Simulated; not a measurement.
# MnPt (P4/mmm): single point with PBE

Aim: the single point of MnPt with PBE.

All numbers are computed with an electronic-structure code; they aren't measurements. Logs are shortened: lines on timing, memory, paths and dates and some standing lists are left out, and cuts for length are marked.

### 1 The structure

Symmetry: P4/mmm, No. 123, tetragonal system. Conventional cell: a = 2.830 Å, b = 2.830 Å, c = 3.660 Å, α = 90.00°, β = 90.00°, γ = 90.00°. Around Pt (site symmetry 4/mmm) lie 8 Mn at 2.71 Å and 4 Pt at 2.83 Å. Mn (site symmetry 4/mmm) is surrounded by 8 Pt at 2.71 Å and 4 Mn at 2.83 Å.

### 2 Single point, PBE, collinear spin, ferromagnetic start

File input.yaml:

```yaml
crystal:
  lattice:
    - [2.83, 0.0, 0.0]
    - [0.0, 2.83, 0.0]
    - [0.0, 0.0, 3.66]
  atoms:
    - { symbol: Pt, position: [0.5, 0.5, 0.5] }
    - { symbol: Mn, position: [0.0, 0.0, 0.0], spin: 5.5 }
hamiltonian:
  xc: pbe
  pseudopotentials: { kind: paw }
magnetization:
  spin_polarized: true
kpoints:
  mp_grid: { grid: [9, 9, 7] }
scf:
  occupations: { method: fermi_dirac, width: 0.05 }
output:
  forces: true
  stress: true
  eigenvalues: true
  write_density: true
  write_potential: true
  elf: true
  volumetric_format: npy
```

Potentials or basis: built-in PAW.

Command:

```bash
> dft run input.yaml --threads 2 --pin off --max-ram 5120MiB --backend cpu --events-out ev --progress --plain --runs-dir out
```

What it wrote:

```text
Warning: where an SCF of this run starts from atoms to list the orders of its open shells, Mn (site 1, from 0) starts with 5.00 μB on its 3d shell, in the place of the 5.50 μB that the deck gives it: its open shells can hold no more by Hund's first rule. To start from spheres of the given moment, type scf.initial_density.shell_occupations: []
Warning: RAYON_NUM_THREADS=2 ignored (pool sized by the plan → 2); use --threads N
Engine: dft, aarch64-unknown-linux-gnu
Pseudopotentials: kind: paw
Pseudopotential: Pt, paw, valence charge 18, recommended cutoff 420 eV (normal), Pt.paw
Pseudopotential: Mn, paw, valence charge 15, recommended cutoff 420 eV (normal), Mn.paw
Functional definition: PBE
  parameter kappa = 0.804
  parameter beta = 0.06672455060314922
  exchange = pbe_x(kappa = kappa, mu = beta*pi^2/3)
  correlation = pbe_c(beta = beta)
Crystal: 2 atoms, lattice volume = 29.313 Å³
Basis set: ecut = 420 eV, 545 PW (Γ), exchange–correlation on 40×40×50 points (8 copies of the dense FFT grid, shifted against one another)
Bands: 24, of which v1, the nominal top of the filled ones, is band 17 counted from 1 (16 counted from 0)
Symmetry: 16 space group operations
Space group: P4/mmm (ITA 123), of the structure as read, at distance tolerance 3.1e-5 Å
Magnetic group: BNS 123.339 (UNI 999), of the structure as read, at distance tolerance 3.1e-5 Å
k-points: 60 of 567
Non-local potential: Pt, projectors of the file, l = 0: 3, l = 1: 2, l = 2: 2, l = 3: 1
Non-local potential: Mn, projectors of the file, l = 0: 3, l = 1: 2, l = 2: 3, l = 3: 1
PAW form: soft (Blöchl's): semilocal exchange-correlation on the pseudo side does not see the compensation charge
PAW one-centre angular grid: Pt, 590 points (default); XC on 64 Gauss nodes
PAW one-centre angular grid: Mn, 590 points (default); XC on 64 Gauss nodes
Initial density: superposition of atomic densities (chi_scale 0.1, normalization cell)
Starting moments: Σ|m| = 5.5 μB on 1 of 2 sites
Initial wavefunctions: pseudopotential atomic-orbital guess
Functional: x = pbe(κ = 0.804, μ = 0.2195149727645171), c = pbe(β = 0.06672455060314922)
SCF iter   1: F=—  HF=-16422.933797 eV  |F-HF|=—  |Δ(HF+E_count)|=         —  Δρ=9.78e-2 (↑7.82e-2 ↓9.78e-2)  dr2=4.10e0  dr2_m=1.40e0  M=3.823 μB ∫|m|=3.879 μB  β_m=0.30  ethr=3.10e-3  ⟨swp⟩=4.7  Hψ=10666  notcnv=0
Mixer restart at iter 1: flushing history
preconditioner: auto → none  [metal: Δε(μ)=0.010 eV  Ē_g=10.019 eV  σ=0.050 eV  W_gap=0.05  n_scr=6 (ndim 8)  ℏωp=28.3 eV  f_vac=0.000  D(μ)=2.38/eV (n_scr^D=28)  sad-step TF]
SCF iter   2: F=—  HF=-16422.502321 eV  |F-HF|=—  |Δ(HF+E_count)|=   4.31e-1  Δρ=5.86e-2 (↑4.32e-2 ↓5.86e-2)  dr2=1.23e0  dr2_m=4.95e-1  M=3.999 μB ∫|m|=4.056 μB  β_m=0.49  ethr=3.10e-3  ⟨swp⟩=2.0  Hψ=4476  notcnv=0  defer=209
SCF iter   3: F=—  HF=-16422.432614 eV  |F-HF|=—  |Δ(HF+E_count)|=   6.97e-2  Δρ=1.15e-2 (↑5.87e-3 ↓1.15e-2)  dr2=2.95e-2  dr2_m=1.48e-2  M=4.153 μB ∫|m|=4.233 μB  β_m=0.71  ethr=3.10e-3  ⟨swp⟩=2.1  Hψ=4372  notcnv=0  defer=209
SCF iter   4: F=—  HF=-16422.480109 eV  |F-HF|=—  |Δ(HF+E_count)|=         —  Δρ=1.62e-2 (↑1.62e-2 ↓4.32e-3)  dr2=1.13e-1  dr2_m=1.01e-2  M=4.121 μB ∫|m|=4.215 μB  β_m=0.71  ethr=8.94e-5  ⟨swp⟩=2.6  Hψ=6490  notcnv=0  defer=238
Mixer restart at iter 4: flushing history
SCF iter   5: F=—  HF=-16422.549993 eV  |F-HF|=—  |Δ(HF+E_count)|=   6.99e-2  Δρ=2.98e-2 (↑2.98e-2 ↓1.23e-2)  dr2=5.00e-1  dr2_m=2.47e-2  M=4.182 μB ∫|m|=4.285 μB  β_m=0.46  ethr=8.94e-5  ⟨swp⟩=3.1  Hψ=6117  notcnv=0  defer=239  recentre
SCF iter   6: F=—  HF=-16422.461325 eV  |F-HF|=—  |Δ(HF+E_count)|=   8.87e-2  Δρ=1.69e-3 (↑1.69e-3 ↓9.32e-4)  dr2=1.15e-3  dr2_m=3.17e-4  M=4.156 μB ∫|m|=4.255 μB  β_m=0.44  ethr=8.94e-5  ⟨swp⟩=2.9  Hψ=6674  notcnv=0  defer=223
SCF iter   7: F=—  HF=-16422.461585 eV  |F-HF|=—  |Δ(HF+E_count)|=   2.60e-4  Δρ=9.20e-4 (↑9.20e-4 ↓6.64e-4)  dr2=3.86e-5  dr2_m=1.60e-4  M=4.155 μB ∫|m|=4.255 μB  β_m=0.72  ethr=3.48e-6  ⟨swp⟩=2.0  Hψ=3465  notcnv=0  defer=223
SCF iter   8: F=—  HF=-16422.461799 eV  |F-HF|=—  |Δ(HF+E_count)|=   2.14e-4  Δρ=1.70e-4 (↑1.70e-4 ↓1.14e-4)  dr2=1.29e-5  dr2_m=9.44e-7  M=4.157 μB ∫|m|=4.259 μB  β_m=0.66  ethr=1.17e-7  ⟨swp⟩=2.0  Hψ=4764  notcnv=0  defer=223
SCF iter   9: F=—  HF=-16422.461785 eV  |F-HF|=—  |Δ(HF+E_count)|=   1.34e-5  Δρ=5.17e-5 (↑5.17e-5 ↓3.40e-5)  dr2=2.29e-7  dr2_m=4.32e-7  M=4.156 μB ∫|m|=4.258 μB  β_m=0.82  ethr=3.92e-8  ⟨swp⟩=2.1  Hψ=4313  notcnv=0  defer=223
SCF iter  10: F=—  HF=-16422.461785 eV  |F-HF|=—  |Δ(HF+E_count)|=   6.79e-8  Δρ=1.12e-5 (↑1.12e-5 ↓1.12e-5)  dr2=3.98e-8  dr2_m=2.68e-8  M=4.156 μB ∫|m|=4.258 μB  β_m=0.86  ethr=6.94e-10  ⟨swp⟩=2.2  Hψ=4149  notcnv=0  defer=223
SCF iter  11: F=-16422.461785 eV  HF=-16422.461785 eV  |F-HF|=8.96e-9  |Δ(HF+E_count)|=  9.28e-10  Δρ=3.48e-6 (↑2.35e-6 ↓3.48e-6)  dr2=9.95e-9  dr2_m=6.76e-10  M=4.156 μB ∫|m|=4.258 μB  ethr=1.21e-10  ⟨swp⟩=9.4  Hψ=16792  notcnv=0
SCF 1 converged in 11 iterations: F = -16422.461785 eV  dr2 = 9.95e-9
SCF converged after 11 iterations
Magnetization: 4.1561 μB (18.5780 up, 14.4220 down)
Absolute magnetization: 4.2592 μB (∫|ρ↑−ρ↓|, with the PAW one-centre terms)
Spin contamination: 0.1034 ħ² per cell (⟨S²⟩ above its minimum at these occupations)
Per-site moments (μB) at R_I (Å): [(0.3624751001356511, 1.1185787683205417), (3.7243433764230143, 1.1185787683205417)]
Free energy (F): -16422.461785 eV
Harris-Foulkes:  -16422.461785 eV  (|F-HF|=8.96e-9)
Internal energy: -16422.450011 eV  (E = F + TS)
E sigma→0 (E₀):  -16422.455898 eV
Entropy (-TS):   -0.011774 eV (-5.887 meV/atom)
Fermi energy:    19.429311 eV
--- Per-component energies (eV) ---
  E_band       = -370.086067
  E_kinetic    = 939.578471
  E_local      = -3342.975812  (includes V_loc(G=0)·N_el)
  E_nonlocal   = 446.639767
  E_hartree    = 1313.292551
  E_xc         = -375.014468
  E_vxc        = -447.703270  (∫ρ·V_xc dr)
  E_paw        = -10757.424960  (= ΣΔE_a)
  E_vpaw       = -592.210882  (= ΣTr[D̂ρ^β])
  E_aug_tail   = 0.000181  (compensation charges beyond the density's cutoff)
  E_ewald      = -4646.545741
  E_smearing   = -0.011774  (= −TS)
  E_closure    = -0.000000  (closes the sum)
  Σ components = -16422.461785   (vs F -16422.461785, Δ=0.00e0)
--- Forces (eV/Å), atoms counted from 1 ---
  atom   1  Pt     0.00000000     0.00000000     0.00000000
  atom   2  Mn    -0.00000000    -0.00000000     0.00000000
  max |Σ_I F_I| component: 4.91e-29 eV/Å
--- Stress (GPa, compression-positive) ---
        5.858477       0.000000       0.000000
        0.000000       5.858477       0.000000
        0.000000       0.000000       1.350857
  P = ⅓ Tr σ = 4.3559 GPa (43.559 kbar)
--- Band table (eV; the first three rows and the last of 120) ---
  k-point 0 ↑: bands = ["-79.0697", "-61.5833", "-33.3129", "-33.2309", "-33.2309", "-30.2891", "-30.2891", "-30.2778", "10.1276", "13.3848", "13.5602", "16.1516", "16.1516", "16.8048", "17.4429", "18.0827", "18.9932", "19.3333", "19.3333", "22.3382", "29.6932", "29.8754", "29.8754", "35.9052"]
  k-point 1 ↑: bands = ["-79.0697", "-61.5833", "-33.3128", "-33.2304", "-33.2304", "-30.2897", "-30.2897", "-30.2810", "10.3973", "13.4985", "13.6555", "16.2464", "16.2464", "16.6599", "17.5101", "17.9744", "18.9129", "19.0682", "19.0682", "21.1180", "30.4465", "30.4465", "31.2199", "35.2633"]
  k-point 2 ↑: bands = ["-79.0696", "-61.5833", "-33.3124", "-33.2292", "-33.2292", "-30.2909", "-30.2909", "-30.2883", "11.1397", "13.7558", "13.9079", "16.2978", "16.5289", "16.5289", "17.6830", "17.6985", "18.4385", "18.4385", "18.6951", "19.0012", "31.9655", "31.9655", "33.9610", "34.6364"]
  k-point 59 ↓: bands = ["-78.8181", "-57.4896", "-33.1178", "-33.1174", "-32.9938", "-26.3822", "-26.3820", "-26.3014", "14.1504", "14.9732", "15.0434", "17.2265", "18.4253", "18.5339", "18.7294", "20.0706", "21.5798", "22.4066", "25.3545", "27.0037", "27.0142", "28.1761", "28.9037", "29.2087"]
```

Wall time 5 s (2 threads of Arm Neoverse V1, shared host); peak memory 0.37 GiB.

Results:

* Free energy: -16422.4618 eV
* Pressure: 4.4 GPa
* Band gap on the k mesh: none (metal or under the smearing width)
* Net moment: 4.16 μB per cell
* Absolute moment: 4.26 μB per cell
* Site moments: Pt +0.36; Mn +3.72 μB

Stress tensor (GPa, compression positive):
```
5.86 0.00 0.00
0.00 5.86 0.00
0.00 0.00 1.35
```
